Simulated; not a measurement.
Crystal: HfS2.

```xyz
3
Lattice="3.6397 0.0000 0.0000 -1.8198 3.1520 0.0000 0.0000 0.0000 6.0556" Properties=species:S:1:pos:R:3 pbc="T T T"
Hf    0.0000    0.0000    0.0000
S     0.0000    2.1014    1.4294
S     1.8198    1.0507    4.6262
```

The cell is a database's computed one.

Base run:

```yaml
Program: an electronic-structure code
Functional: PBEsol
Potentials_or_basis: all-electron LAPW, scalar-relativistic
Cutoff: 234 eV (chosen from the basis error)
Basis_error_allowed: 0.002 eV/atom
k_mesh: 8 × 8 × 5
Occupations: fermi-dirac, width 0.05 eV
Spin: no spin polarisation
Hubbard_terms: Hf d U = 4 eV
```

Its results: band gap on the k mesh 1.74 eV, indirect (least direct gap 2.45 eV); pressure 2.6 GPa; largest force 0.259 eV/Å.

Problem. The run is repeated on the same cell with these changes: hubbard terms from Hf d U = 4 eV to Hf d U = 8 eV. What comes out?

Solution. Band gap on the k mesh 2.71 eV, indirect (least direct gap 3.40 eV); pressure 7.5 GPa; largest force 0.593 eV/Å.

Caveats: U is the effective U less J, on atomic orbitals that reach past the spheres; spin-orbit coupling is left out, which moves the levels of the heavy elements; an odd mesh through Γ misses points on the zone boundary, where band edges often lie; this functional lacks dispersion, which binds the layers, so the pressure and a relaxed spacing across them are unreliable.

Of two timed runs behind this (inputs of 3 atoms), the shorter needed 27 s of wall time and the longer 28 s, on 2 threads of Intel Xeon at 2.5 GHz (Skylake/Cascade Lake). Launch command: `dft run input.yaml --threads 2 --pin off --max-ram 8192MiB --backend cpu --events-out ev --progress --plain --runs-dir out`. The hosts were shared, so the times are rough. The program was a development build.
